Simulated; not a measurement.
CrW₇S₁₆: course of a relaxation

Computed with DFT PBE+D3(BJ), scalar-relativistic, plane waves, PAW. (420 eV cutoff, 3×3×2 k-mesh, shifted by half a step, Gaussian smearing of 0.01 eV, collinear spin)

What was changed: Cr on a W site (Wyckoff letter d), charge +1, atoms relaxed at the host's cell.

Spin-orbit coupling is left out, which matters for the bands and energies of heavy elements. The starting moments weren't kept.

In a supercell of 24 atoms the defect feels its periodic images, and the cell reads as a metal on the mesh, so a level in the gap can't be told from a carrier in the bands.

Command:

```bash
dft run input.yaml --threads 4 --pin off --max-ram 10240MiB --backend cpu --events-out ev --progress --plain --runs-dir out
```

Input:

```yaml
crystal:
  lattice:
    - [-6.3082356461, 0.0, 0.0]
    - [3.154117823, -5.4630923225, 0.0]
    - [0.0, 0.0, 12.1452389668]
  atoms:
    - { symbol: Cr, position: [0.3316708505, 0.162462348, 0.7494244283], spin: 3.0 }
    - { symbol: W, position: [0.3332300634, 0.6655291143, 0.7498639319] }
    - { symbol: W, position: [0.8334085814, 0.1657106706, 0.7498630446] }
    - { symbol: W, position: [0.8334047374, 0.6655302382, 0.7498624398] }
    - { symbol: W, position: [0.1669347225, 0.3316454518, 0.2498567762] }
    - { symbol: W, position: [0.1669367417, 0.8317110466, 0.2498569377] }
    - { symbol: W, position: [0.6668648083, 0.3316416815, 0.2498566914] }
    - { symbol: W, position: [0.6669080564, 0.8316641156, 0.2498570057] }
    - { symbol: S, position: [0.3335768549, 0.1649984268, 0.120216754] }
    - { symbol: S, position: [0.3334105616, 0.6649137792, 0.1200849854] }
    - { symbol: S, position: [0.8336616994, 0.1651641332, 0.1200870349] }
    - { symbol: S, position: [0.8336624991, 0.6649144273, 0.1200858951] }
    - { symbol: S, position: [0.1753288826, 0.3226084399, 0.6219355817] }
    - { symbol: S, position: [0.1700514987, 0.839219339, 0.6226326782] }
    - { symbol: S, position: [0.6552997487, 0.3286179633, 0.6246801125] }
    - { symbol: S, position: [0.6666806018, 0.8322569711, 0.6202278389] }
    - { symbol: S, position: [0.3335772842, 0.1649990265, 0.3794971626] }
    - { symbol: S, position: [0.3334106879, 0.6649138451, 0.3796293453] }
    - { symbol: S, position: [0.833661672, 0.1651647302, 0.3796270783] }
    - { symbol: S, position: [0.8336621715, 0.6649141303, 0.3796279557] }
    - { symbol: S, position: [0.1720112324, 0.3278057641, 0.8773932898] }
    - { symbol: S, position: [0.1764182111, 0.8413855946, 0.8759428197] }
    - { symbol: S, position: [0.653591118, 0.3271396264, 0.8760260736] }
    - { symbol: S, position: [0.6666824021, 0.8322591569, 0.8794975544] }
  host:
    lattice:
      - [3.154117823, 0.0, 0.0]
      - [-1.5770589115, 2.7315461613, 0.0]
      - [0.0, 0.0, 12.1452389668]
    atoms:
      - { symbol: W, position: [0.3333333333, 0.6666666667, 0.7498541533] }
      - { symbol: W, position: [0.6666666667, 0.3333333333, 0.2501458467] }
      - { symbol: S, position: [0.3333333333, 0.6666666667, 0.1204864599] }
      - { symbol: S, position: [0.6666666667, 0.3333333333, 0.6201982712] }
      - { symbol: S, position: [0.3333333333, 0.6666666667, 0.3798017288] }
      - { symbol: S, position: [0.6666666667, 0.3333333333, 0.8795135401] }
total_charge: 1
basis:
  ecutwfc: 420
  xc_grid: 2
kpoints:
  mp_grid: { grid: [3, 3, 2], shift: [0.0, 0.0, 0.5] }
hamiltonian:
  xc: pbe
  dispersion: d3bj
scf:
  occupations: { method: gaussian, width: 0.01 }
output:
  forces: true
  stress: false
  eigenvalues: true
  populations: true
  charged_corrections:
    defect_position: [0.33333333, 0.16666667, 0.74985415]
    epsilon: [[14.1708, 0.0, 0.0], [0.0, 14.1708, 0.0], [0.0, 0.0, 6.6521]]
  write_density: true
  write_potential: true
  elf: true
  volumetric_format: npy
magnetization:
  spin_polarized: true
relax:
  adjacent_minimum: "off"
  f_tol: 0.025
  max_steps: 45
```

F is the free energy.

Steps:

| step | F − F(1) (eV) | largest force component (eV/Å) |
| --- | --- | --- |
| 1 | 0.0000 | 0.494 |
| 2 | -0.0287 | 0.234 |
| 3 | -0.0359 | 0.006 |
| 4 | -0.0359 | 0.006 |

Relaxed structure:

```xyz
24
Lattice="-6.3082 0.0000 0.0000 3.1541 -5.4631 0.0000 0.0000 0.0000 12.1452" Properties=species:S:1:pos:R:3 pbc="T T T"
Cr   -1.5835   -0.9013    9.1072
W    -0.0047   -3.6319    9.1074
W    -4.7375   -0.9031    9.1074
W    -3.1622   -3.6317    9.1071
W    -0.0073   -1.8107    3.0335
W     1.5700   -4.5427    3.0335
W    -3.1608   -1.8107    3.0336
W    -1.5841   -4.5424    3.0335
S    -1.5841   -0.9003    1.4592
S    -0.0064   -3.6314    1.4579
S    -4.7382   -0.9011    1.4580
S    -3.1618   -3.6315    1.4579
S    -0.0561   -1.7830    7.5806
S     1.5706   -4.6007    7.5801
S    -3.1108   -1.7828    7.5801
S    -1.5833   -4.5432    7.5347
S    -1.5839   -0.9003    4.6080
S    -0.0064   -3.6315    4.6091
S    -4.7382   -0.9010    4.6090
S    -3.1617   -3.6315    4.6091
S    -0.0560   -1.7831   10.6345
S     1.5708   -4.6009   10.6342
S    -3.1108   -1.7830   10.6343
S    -1.5837   -4.5432   10.6797
```

The run converged. It took 5.9 min on 4 threads of AMD EPYC 7R43 64-Core Processor (Zen 3) (shared host), peak memory 1.8 GiB.